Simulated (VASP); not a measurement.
# What a higher plane-wave cutoff (eV) costs: band structure

VASP 6.6.1. In each row only this setting changes. Both runs of a row used the same kind of processor and as many cores (1 or 2 or 4 or 8) on a shared host; rows can differ in both.

| Material | Functional | Atoms | Plane-wave cutoff (eV), loosest | Time (s) | Plane-wave cutoff (eV), tightest | Time (s) | Ratio |
|---|---|---|---|---|---|---|---|
| Li₂O (Fm-3m) | AM05 | 3 | 400 | 15 | 800 | 40 | 2.7 |
| MgTe (F-43m) | PBE | 2 | 160 | 9.4 | 500 | 49 | 5.2 |
| KTaO₃ (Pm-3m) | PBE | 5 | 320 | 16 | 640 | 68 | 4.1 |
| Zr (P6_3/mmc) | PBEsol | 2 | 180 | 25 | 460 | 92 | 3.7 |
| KNbO₃ (P4mm) | PBE | 5 | 320 | 28 | 640 | 103 | 3.7 |
| Mo₃Si (Pm-3n) | revPBE | 8 | 200 | 38 | 490 | 139 | 3.7 |
| TiO₂ (I4_1/amd) | PBEsol | 6 | 320 | 66 | 640 | 270 | 4.1 |
| MnS (P6_3mc) | r2SCAN+U | 4 | 220 | 99 | 540 | 343 | 3.5 |
| Bi₂Se₃ (R-3m) | TPSS | 5 | 200 | 503 | 490 | 2631 | 5.2 |

The tightest run takes 2.7 to 5.2 times as long as the loosest, 3.7 times in the median. These times include fixed costs, such as the start and steps that the setting doesn't touch.

Hardware used for the timed runs behind this: one MPI rank of AMD EPYC 9R45 (Zen 5) or Intel Xeon 6975P-C (Granite Rapids). The machines were shared with other jobs.
